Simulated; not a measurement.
**Zn2PHO5: a single-point run**

The task is a single point on Zn2PHO5 that gives the gradients at the nuclei.

Computed with an electronic-structure code (DFT, PBE, plane-wave PAW, default files, scalar-relativistic, unless a step's input says otherwise).

## (1) The system as given

Symmetry: Pnnm, No. 58, orthorhombic system. The conventional cell has a = 8.214 Å, b = 8.396 Å, c = 6.062 Å, α = 90.00°, β = 90.00°, γ = 90.00°. Zn (site symmetry 2) has 6 O at 2.05 to 2.32 Å as nearest neighbours. Around Zn (site symmetry m) lie 5 O at 2.02 to 2.08 Å. H (site symmetry m) is surrounded by 1 O at 0.98 Å. P (site symmetry m) has 4 O at 1.56 to 1.57 Å as nearest neighbours. Around O (site symmetry m) lie 1 H at 0.98 Å. O (site symmetry 1) has 1 P at 1.56 Å and 1 Zn at 2.08 Å as nearest neighbours. Around O (site symmetry m) lie 1 P at 1.57 Å and 2 Zn at 2.06 to 2.07 Å. O (site symmetry m) is surrounded by 1 P at 1.57 Å and 2 Zn at 2.08 Å.

Coordinates:

```
Zn H P O
1.0
     8.21356    0.00000    0.00000
     0.00000    8.39598    0.00000
     0.00000    0.00000    6.06249
Zn H P O
8 4 4 20
Cartesian
  0.0000 4.1980 4.5637
  4.1068 0.0000 4.5300
  0.0000 4.1980 1.4988
  4.1068 0.0000 1.5325
  1.1137 7.2474 0.0000
  7.0998 1.1486 0.0000
  5.2205 5.3466 3.0312
  2.9930 3.0494 3.0312
  1.8442 4.8582 0.0000
  6.3693 3.5378 0.0000
  5.9510 7.7358 3.0312
  2.2625 0.6602 3.0312
  2.0507 6.2062 3.0312
  6.1628 2.1898 3.0312
  6.1575 6.3878 0.0000
  2.0561 2.0082 0.0000
  0.9439 5.2363 0.0000
  7.2696 3.1597 0.0000
  5.0507 7.3577 3.0312
  3.1629 1.0383 3.0312
  6.0263 1.2849 4.2903
  2.1873 7.1111 4.2903
  1.9195 2.9131 4.8034
  6.2941 5.4828 4.8034
  0.9343 0.9158 0.0000
  7.2792 7.4802 0.0000
  5.0411 3.2822 3.0312
  3.1725 5.1138 3.0312
  3.4197 1.2341 0.0000
  4.7938 7.1619 0.0000
  7.5265 2.9639 3.0312
  0.6870 5.4321 3.0312
  1.9195 2.9131 1.2591
  6.2941 5.4828 1.2591
  6.0263 1.2849 1.7722
  2.1873 7.1111 1.7722
```

## (2) The calculation

input.yaml

```yaml
crystal:
  lattice:
    - [8.213562, 0.0, 0.0]
    - [0.0, 8.395985, 0.0]
    - [0.0, 0.0, 6.062492]
  atoms:
    - { symbol: Zn, position: [0.0, 0.5, 0.752782] }
    - { symbol: Zn, position: [0.5, 0.0, 0.747218] }
    - { symbol: Zn, position: [0.0, 0.5, 0.247218] }
    - { symbol: Zn, position: [0.5, 0.0, 0.252782] }
    - { symbol: Zn, position: [0.135597, 0.863196, 0.0] }
    - { symbol: Zn, position: [0.864403, 0.136804, 0.0] }
    - { symbol: Zn, position: [0.635597, 0.636804, 0.5] }
    - { symbol: Zn, position: [0.364403, 0.363196, 0.5] }
    - { symbol: H, position: [0.224535, 0.578633, 0.0] }
    - { symbol: H, position: [0.775465, 0.421367, 0.0] }
    - { symbol: H, position: [0.724535, 0.921367, 0.5] }
    - { symbol: H, position: [0.275465, 0.078633, 0.5] }
    - { symbol: P, position: [0.249676, 0.739188, 0.5] }
    - { symbol: P, position: [0.750324, 0.260812, 0.5] }
    - { symbol: P, position: [0.749676, 0.760812, 0.0] }
    - { symbol: P, position: [0.250324, 0.239188, 0.0] }
    - { symbol: O, position: [0.114922, 0.623666, 0.0] }
    - { symbol: O, position: [0.885078, 0.376334, 0.0] }
    - { symbol: O, position: [0.614922, 0.876334, 0.5] }
    - { symbol: O, position: [0.385078, 0.123666, 0.5] }
    - { symbol: O, position: [0.733696, 0.153032, 0.707683] }
    - { symbol: O, position: [0.266304, 0.846968, 0.707683] }
    - { symbol: O, position: [0.233696, 0.346968, 0.792317] }
    - { symbol: O, position: [0.766304, 0.653032, 0.792317] }
    - { symbol: O, position: [0.113754, 0.109077, 0.0] }
    - { symbol: O, position: [0.886246, 0.890923, 0.0] }
    - { symbol: O, position: [0.613754, 0.390923, 0.5] }
    - { symbol: O, position: [0.386246, 0.609077, 0.5] }
    - { symbol: O, position: [0.416354, 0.146989, 0.0] }
    - { symbol: O, position: [0.583646, 0.853011, 0.0] }
    - { symbol: O, position: [0.916354, 0.353011, 0.5] }
    - { symbol: O, position: [0.083646, 0.646989, 0.5] }
    - { symbol: O, position: [0.233696, 0.346968, 0.207683] }
    - { symbol: O, position: [0.766304, 0.653032, 0.207683] }
    - { symbol: O, position: [0.733696, 0.153032, 0.292317] }
    - { symbol: O, position: [0.266304, 0.846968, 0.292317] }
kpoints:
  mp_grid: { grid: [3, 3, 4] }
scf:
  occupations: { method: fermi_dirac, width: 0.02 }
  max_iter: 100
hamiltonian:
  xc: pbe
  pseudopotentials: { kind: paw }
output:
  forces: true
  stress: true
  populations: true
  efg:
    quadrupole_moments_barn: { Zn: 0.122, H: 0.00285783, O: -0.02558 }
    contact_densities: true
basis:
  ecutrho_ratio: 2
```

On the command line:

```bash
$ dft run input.yaml --threads 1 --pin off --max-ram 3072MiB --backend cpu --events-out ev --progress --plain --runs-dir out
```

**Question.** How will this run end, and is anything wrong with its input?

The program finished normally, with warnings (cutoff below recommended). Its log warns: «basis.ecutrho_ratio = 2 (ecutrho = 840 eV) is below the records' recommended 1680 eV»

Look at the input: basis.ecutrho_ratio is 2. The density cutoff must be at least four times the energy cutoff of the waves.

Run again and compare: delete basis.ecutrho_ratio (the default then holds).

Of two timed runs behind this (inputs of 36 atoms), the shorter took 53 s of wall time and the longer 68 s, on one thread of Intel Xeon 6975P-C (Granite Rapids). The hosts were shared with other jobs. The program was a development build.
